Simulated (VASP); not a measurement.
# MgTe (P6_3mc) in VASP: notebook

Aim: see how the results for MgTe move with the level of theory and the settings. Levels: PBEsol, BLYP+D3. Tasks: atomic charges, electron localisation function, relaxation of cell and atoms.

All numbers are computed with VASP 6.6.1; they aren't measurements. Logs are shortened: lines on timing, memory, paths and dates and some standing lists are left out, and cuts for length are marked.

### 1 Starting point

It takes space group P6_3mc (No. 186, hexagonal). The conventional cell has a = 4.520 Å, b = 4.520 Å, c = 7.330 Å, α = 90.00°, β = 90.00°, γ = 120.00°. Te (site symmetry 3m) is surrounded by 4 Mg at 2.74 to 2.82 Å. Mg (site symmetry 3m) has 4 Te at 2.74 to 2.82 Å as nearest neighbours.

### 2 Atomic charges, PBEsol

File INCAR:

```
PREC = Accurate
ENCUT = 520
EDIFF = 1E-6
ISMEAR = 0
SIGMA = 0.02
LREAL = False
LASPH = True
NELM = 80
ALGO = Fast
ISIF = 2
LWAVE = False
LCHARG = False
GGA = PS
LORBIT = 11
```

File KPOINTS:

```
regular mesh
0
Gamma
  7 7 4
```

File POSCAR:

```
MgTe
1.0
    4.5200000000      0.0000000000      0.0000000000
   -2.2600000000      3.9144348251      0.0000000000
    0.0000000000      0.0000000000      7.3300000000
Te Mg
2 2
Direct
    0.6666666667      0.3333333333      0.8850000000
    0.3333333333      0.6666666667      0.3850000000
    0.6666666667      0.3333333333      0.5000000000
    0.3333333333      0.6666666667      0.0000000000
```

Potentials or basis: VASP PAW PBE potentials, release 64 (Te, Mg).

Run with:

```console
$ cat potpaw_PBE.64/Te/POTCAR potpaw_PBE.64/Mg/POTCAR > POTCAR
$ mpirun -np 1 vasp_std > vasp.out
```

OUTCAR:

```text
PREC = Accurate
   ENCUT = 520
   EDIFF = 1E-6
   ISMEAR = 0
   LREAL = False
   LASPH = True
   NELM = 80
   ISIF = 2
   GGA = PS
   LORBIT = 11

 ion  position               nearest neighbor table
   1  0.667  0.333  0.885-   4 2.74   4 2.74   4 2.74   3 2.82
   2  0.333  0.667  0.385-   3 2.74   3 2.74   3 2.74   4 2.82
   3  0.667  0.333  0.500-   2 2.74   2 2.74   2 2.74   1 2.82
   4  0.333  0.667  0.000-   1 2.74   1 2.74   1 2.74   2 2.82

  LATTYP: Found a hexagonal cell.
 ALAT       =     4.5200000000
 C/A-ratio  =     1.6216814159

  Lattice vectors:

 A1 = (   4.5200000000,   0.0000000000,   0.0000000000)
 A2 = (  -2.2600000000,   3.9144348251,   0.0000000000)
 A3 = (   0.0000000000,   0.0000000000,   7.3300000000)

Analysis of symmetry for initial positions (statically):
=====================================================================
 Subroutine PRICEL returns:
 Original cell was already a primitive cell.

 Routine SETGRP: Setting up the symmetry group for a
 hexagonal supercell.

 Subroutine GETGRP returns: Found 12 space group operations
 (whereof  6 operations were pure point group operations)
 out of a pool of 24 trial point group operations.

The static configuration has the point symmetry C_3v.
 The point group associated with its full space group is C_6v.

Analysis of symmetry for dynamics (positions and initial velocities):
=====================================================================
 Subroutine PRICEL returns:
 Original cell was already a primitive cell.

 Routine SETGRP: Setting up the symmetry group for a
 hexagonal supercell.

 Subroutine GETGRP returns: Found 12 space group operations
 (whereof  6 operations were pure point group operations)
 out of a pool of 24 trial point group operations.

The dynamic configuration has the point symmetry C_3v.
 The point group associated with its full space group is C_6v.

 Subroutine INISYM returns: Found 12 space group operations
 (whereof  6 operations are pure point group operations),
 and found     1 'primitive' translations

----------------------------------------------------------------------------------------

                                     Primitive cell

  volume of cell :     129.6915

  direct lattice vectors                    reciprocal lattice vectors
     4.520000000  0.000000000  0.000000000     0.221238938  0.127732360  0.000000000
    -2.260000000  3.914434825  0.000000000     0.000000000  0.255464721  0.000000000
     0.000000000  0.000000000  7.330000000     0.000000000  0.000000000  0.136425648

  length of vectors
     4.520000000  4.520000000  7.330000000     0.255464721  0.255464721  0.136425648

  position of ions in fractional coordinates (direct lattice)
     0.666666667  0.333333333  0.885000000
     0.333333333  0.666666667  0.385000000
     0.666666667  0.333333333  0.500000000
     0.333333333  0.666666667  0.000000000

  ion indices of the primitive-cell ions
   primitive index   ion index
                 1           1
                 2           2
                 3           3
                 4           4

----------------------------------------------------------------------------------------

 KPOINTS: regular mesh

Automatic generation of k-mesh.
 Grid dimensions read from file:
 generate k-points for:    7    7    4

 Generating k-lattice:

  Cartesian coordinates                     Fractional coordinates (reciprocal lattice)
     0.031605563  0.018247480  0.000000000     0.142857143  0.000000000  0.000000000
     0.000000000  0.036494960  0.000000000     0.000000000  0.142857143  0.000000000
     0.000000000  0.000000000  0.034106412     0.000000000  0.000000000  0.250000000

  Length of vectors
     0.036494960  0.036494960  0.034106412

  Shift w.r.t. Gamma in fractional coordinates (k-lattice)
     0.000000000  0.000000000  0.000000000

 Subroutine IBZKPT returns following result:
 ===========================================

 Found     24 irreducible k-points:

 Following reciprocal coordinates:
            Coordinates               Weight
  0.000000  0.000000  0.000000      1.000000
  0.142857  0.000000  0.000000      6.000000
  0.285714  0.000000  0.000000      6.000000
  0.428571  0.000000  0.000000      6.000000
  0.142857  0.142857  0.000000      6.000000
  0.285714  0.142857  0.000000     12.000000
[... 16 lines left out ...]
  0.428571  0.142857  0.500000      6.000000
  0.285714  0.285714  0.500000      6.000000
   k-points           NKPTS =     24   k-points in BZ     NKDIM =     24   number of bands    NBANDS=     12
   number of dos      NEDOS =    301   number of ions     NIONS =      4
   total plane-waves  NPLWV =  72576
   dimension x,y,z NGX =    36 NGY =   36 NGZ =   56
   dimension x,y,z NGXF=    72 NGYF=   72 NGZF=  112
   ions per type =               2   2
   NGX,Y,Z   is equivalent  to a cutoff of  13.24, 13.24, 12.70 a.u.
   NGXF,Y,Z  is equivalent  to a cutoff of  26.48, 26.48, 25.40 a.u.
 SYSTEM =  unknown system
   PREC   = accura    normal or accurate (medium, high low for compatibility)
   ISTART =      0    job   : 0-new  1-cont  2-samecut
   ICHARG =      2    charge: 1-file 2-atom 10-const
   ISPIN  =      1    spin polarized calculation?
   LNONCOLLINEAR =      F non collinear calculations
   LSORBIT =      F    spin-orbit coupling
   LASPH  =      T    aspherical Exc in radial PAW
   ENCUT  =  520.0 eV  38.22 Ry    6.18 a.u.   8.40  8.40 13.63*2*pi/ulx,y,z
   NELM   =     80;   NELMIN=  2; NELMDL= -5     # of ELM steps
   EDIFF  = 0.1E-05   stopping-criterion for ELM
   LREAL  =      F    real-space projection
   EDIFFG = 0.1E-04   stopping-criterion for IOM
   NSW    =      0    number of steps for IOM
   IBRION =     -1    ionic relax: 0-MD 1-quasi-New 2-CG
   NFREE  =      0    steps in history (QN), initial steepest desc. (CG)
   ISIF   =      2    stress and relaxation
   ISYM   =      2    0-nonsym 1-usesym 2-fastsym
   POTIM  = 0.5000    time-step for ionic-motion
   TEBEG  =    0.0;   TEEND  =   0.0 temperature during run
   PSTRESS=    0.0 pullay stress
   NELECT =      16.0000    total number of electrons
   NUPDOWN=      -1.0000    fix difference up-down
   EMIN   =  10.00;   EMAX   =-10.00  energy-range for DOS
   EFERMI =   0.00;   METHOD = LEGACY
   ISMEAR =     0;   SIGMA  =   0.02  broadening in eV -4-tet -1-fermi 0-gaus
   EFERMI_NEDOS =   21; number of points for ismear=-14 and -15
   IALGO  =     68    algorithm
   IMIX   =      4    mixing-type and parameters
     AMIX     =   0.40;   BMIX     =  1.00
     AMIX_MAG =   1.60;   BMIX_MAG =  1.00
  volume/ion in A,a.u.               =      32.42       218.80
  Fermi-wavevector in a.u.,A,eV,Ry     =   0.814975  1.540080  9.036777  0.664184
  Thomas-Fermi vector in A             =   1.924979
   LORBIT       =     11    0 simple, 1 ext, 2 COOP (PROOUT), +10 PAW based schemes
   GGA     = PS    functional components
   LHFCALC =     F    Hartree Fock is set to
   AEXX    =    0.0000 exact exchange contribution
   IVDW    =     0    specifies the selected vdW correction
   LEPSILON=     F    determine dielectric tensor
   LRPA    =     F    only Hartree local field effects (RPA)
 non-spin polarized calculation
 RMM-DIIS sequential band-by-band and
 Gauss-broadening in eV      SIGMA  =   0.02
  energy-cutoff  :      520.00
  volume of cell :      129.69
 maximum number of plane-waves:      3532
 NGX is ok and might be reduce to    36
   NGX = 17   NGY = 17   NGZ = 27

 number of electron      16.0000000 magnetization

 Free energy of the ion-electron system (eV)
  ---------------------------------------------------
  ext. energy  EPLUGINS =         0.00000000
  ---------------------------------------------------
  free energy    TOTEN  =       -13.76458871 eV

  energy without entropy =      -13.76458871  energy(sigma->0) =      -13.76458871

 E-fermi :   2.2950     XC(G=0):  -8.1430

 val. band max:        2.1951889120   @ k =   0.0000   0.0000   0.0000
 cond. band min:       4.6302111111   @ k =   0.0000   0.0000   0.0000
 fundamental gap:      2.4350221991
 Fermi energy:         2.2950034885

 k-point     1 :       0.0000    0.0000    0.0000
  band No.  band energies     occupation
      1      -8.2925      2.00000
      2      -7.6343      2.00000
      3      -1.2530      2.00000
      4       1.5371      2.00000
      5       1.5371      2.00000
      6       2.0437      2.00000
      7       2.0437      2.00000
      8       2.1952      2.00000
      9       4.6302      0.00000
     10       5.0277      0.00000
     11       7.3462      0.00000
     12       7.3463      0.00000

 k-point     2 :       0.1429    0.0000    0.0000
  band No.  band energies     occupation
      1      -8.1989      2.00000
      2      -7.5819      2.00000
      3      -1.1172      2.00000
      4       0.8223      2.00000
      5       1.2694      2.00000
      6       1.3468      2.00000
      7       1.9645      2.00000
      8       2.0926      2.00000
      9       5.3960      0.00000
     10       5.6796      0.00000
     11       7.0490      0.00000
     12       7.6852      0.00000

 k-point     3 :       0.2857    0.0000    0.0000
  band No.  band energies     occupation
      1      -7.9571      2.00000
      2      -7.4720      2.00000
      3      -0.8111      2.00000
      4      -0.1977      2.00000
      5       0.1672      2.00000
      6       1.0094      2.00000
      7       1.7440      2.00000
      8       1.7637      2.00000
      9       5.5467      0.00000
     10       6.0527      0.00000
     11       6.8881      0.00000
     12       7.8629      0.00000

 k-point     4 :       0.4286    0.0000    0.0000
  band No.  band energies     occupation
      1      -7.7011      2.00000
      2      -7.4182      2.00000
      3      -1.0788      2.00000
      4      -0.5802      2.00000
      5      -0.0315      2.00000
      6       0.7888      2.00000
      7       1.2217      2.00000
      8       1.6050      2.00000
      9       5.1798      0.00000
     10       5.9674      0.00000
     11       6.4302      0.00000
     12       7.6621      0.00000

 k-point     5 :       0.1429    0.1429    0.0000
  band No.  band energies     occupation
      1      -8.0302      2.00000
      2      -7.5004      2.00000
      3      -0.8786      2.00000
      4       0.1798      2.00000
      5       0.3252      2.00000
      6       1.0723      2.00000
      7       1.6534      2.00000
      8       1.8717      2.00000
      9       6.2027      0.00000
     10       6.3671      0.00000
     11       6.7361      0.00000
     12       7.2189      0.00000
[... 228 lines left out ...]
      1      -7.7831      2.00000
      2      -7.7831      2.00000
      3      -0.3596      2.00000
      4      -0.3596      2.00000
      5       1.0659      2.00000
      6       1.0659      2.00000
      7       1.3264      2.00000
      8       1.3264      2.00000
      9       6.3978      0.00000
     10       6.3978      0.00000
     11       6.9513      0.00000
     12       6.9513      0.00000

 k-point    22 :       0.2857    0.1429    0.5000
  band No.  band energies     occupation
      1      -7.6007      2.00000
      2      -7.6007      2.00000
      3      -0.9038      2.00000
      4      -0.9038      2.00000
      5       0.7480      2.00000
      6       0.7480      2.00000
      7       1.3056      2.00000
      8       1.3056      2.00000
      9       5.8910      0.00000
     10       5.8910      0.00000
     11       6.9329      0.00000
     12       6.9329      0.00000

 k-point    23 :       0.4286    0.1429    0.5000
  band No.  band energies     occupation
      1      -7.5125      2.00000
      2      -7.5125      2.00000
      3      -1.1584      2.00000
      4      -1.1584      2.00000
      5       0.5834      2.00000
      6       0.5834      2.00000
      7       1.3988      2.00000
      8       1.3988      2.00000
      9       5.6585      0.00000
     10       5.6585      0.00000
     11       6.6869      0.00000
     12       6.6869      0.00000

 k-point    24 :       0.2857    0.2857    0.5000
  band No.  band energies     occupation
      1      -7.4920      2.00000
      2      -7.4920      2.00000
      3      -1.0141      2.00000
      4      -1.0141      2.00000
      5       0.1406      2.00000
      6       0.1406      2.00000
      7       1.4618      2.00000
      8       1.4618      2.00000
      9       5.9575      0.00000
     10       5.9575      0.00000
     11       7.2760      0.00000
     12       7.2760      0.00000

------------------------ aborting loop because EDIFF is reached ----------------------------------------

  FORCE on cell =-STRESS in cart. coord.  units (eV):
  Direction    XX          YY          ZZ          XY          YZ          ZX
  --------------------------------------------------------------------------------------
  -------------------------------------------------------------------------------------
  Total        1.3531591      1.3531591      0.2394641      0.0000000      0.0000000      0.0000000
  in kB       16.7166010     16.7166010      2.9582815      0.0000000      0.0000000      0.0000000
  external PRESSURE =      12.1304945 kB  Pullay stress =       0.0000000 kB

 VOLUME and BASIS-vectors are now :
 -----------------------------------------------------------------------------
  energy-cutoff  :      520.00
  volume of cell :      129.69
      direct lattice vectors                 reciprocal lattice vectors
     4.520000000  0.000000000  0.000000000     0.221238938  0.127732360  0.000000000
    -2.260000000  3.914434825  0.000000000     0.000000000  0.255464721  0.000000000
     0.000000000  0.000000000  7.330000000     0.000000000  0.000000000  0.136425648

 POSITION                                       TOTAL-FORCE (eV/Angst)
 -----------------------------------------------------------------------------------
      2.26000      1.30481      6.48705         0.000000     -0.000000     -0.227145
     -0.00000      2.60962      2.82205        -0.000000      0.000000     -0.227145
      2.26000      1.30481      3.66500         0.000000     -0.000000      0.227145
     -0.00000      2.60962      0.00000         0.000000      0.000000      0.227145
 -----------------------------------------------------------------------------------
    total drift:                               -0.000000     -0.000000      0.000291

  FREE ENERGIE OF THE ION-ELECTRON SYSTEM (eV)
  ---------------------------------------------------
  free  energy   TOTEN  =       -13.7645887134 eV

  energy  without entropy=      -13.7645887134  energy(sigma->0) =      -13.76458871

 total charge

# of ion       s       p       d       tot
------------------------------------------
    1        1.338   2.165   0.010   3.514
    2        1.338   2.165   0.010   3.514
    3        0.176   0.135   0.026   0.336
    4        0.176   0.135   0.026   0.336
--------------------------------------------------
tot          3.028   4.601   0.072   7.701
```

Run time: 28 s. Hardware: 1 thread of Intel Xeon Platinum 8488C (Sapphire Rapids), shared host; peak memory 0.25 GiB.

What came out:

```yaml
Free_energy: -13.7646 eV
Pressure: 1.2 GPa
Largest_force: 0.227 eV/Å
Band_gap_on_the_k_mesh: 2.44 eV, direct
Valence_electrons_inside_the_program's_atomic_spheres: Te 3.51; Mg 0.34
```

Forces on the atoms (eV/Å):
```
Te   0.000  0.000 -0.227
Te   0.000  0.000 -0.227
Mg   0.000  0.000  0.227
Mg   0.000  0.000  0.227
```

Caveat: the PAW data sets were made with another functional, which shifts forces and pressure a little; spin-orbit coupling is left out, which moves the levels of the heavy elements.

### 3 Electron localisation function, PBEsol

INCAR: that of step 2 with these lines changed.

```diff
@@ -11,4 +11,4 @@
 LWAVE = False
-LCHARG = False
+LCHARG = True
 GGA = PS
-LORBIT = 11
+LELF = True
```

File KPOINTS:

```
Automatic mesh
0
Gamma
  7 7 4
```

POSCAR is that of step 2.

Potentials or basis: VASP PAW PBE potentials, release 64 (Te, Mg).

Run with:

```console
$ cat potpaw_PBE.64/Te/POTCAR potpaw_PBE.64/Mg/POTCAR > POTCAR
$ mpirun -np 1 vasp_std > vasp.out
```

Wall time 26 s (1 thread of Intel Xeon Platinum 8488C (Sapphire Rapids), shared host); peak memory 0.26 GiB.

It converged, with:

```
Free energy            : -13.7646 eV
Pressure               : 1.2 GPa
Largest force          : 0.227 eV/Å
Band gap on the k mesh : 2.44 eV, direct
```

Forces in eV/Å, atoms in the order of the input:
```
Te   0.000  0.000 -0.227
Te   0.000  0.000 -0.227
Mg   0.000  0.000  0.227
Mg   0.000  0.000  0.227
```

Stress tensor (GPa, compression positive):
```
1.67 0.00 0.00
0.00 1.67 0.00
0.00 0.00 0.30
```

Levels at points of the mesh, in eV from the valence-band top:
```tsv
k point	band 6	band 7	band 8	band 9	band 10	band 11
(0.00, 0.00, 0.00)	-0.15	-0.15	0.00	2.44	2.83	5.15
(0.00, 0.00, 0.50)	-0.42	-0.42	-0.42	3.37	3.37	5.39
```

Caveat: the PAW data sets were made with another functional, which shifts forces and pressure a little; spin-orbit coupling is left out, which moves the levels of the heavy elements.

[end of part 1 of 2]
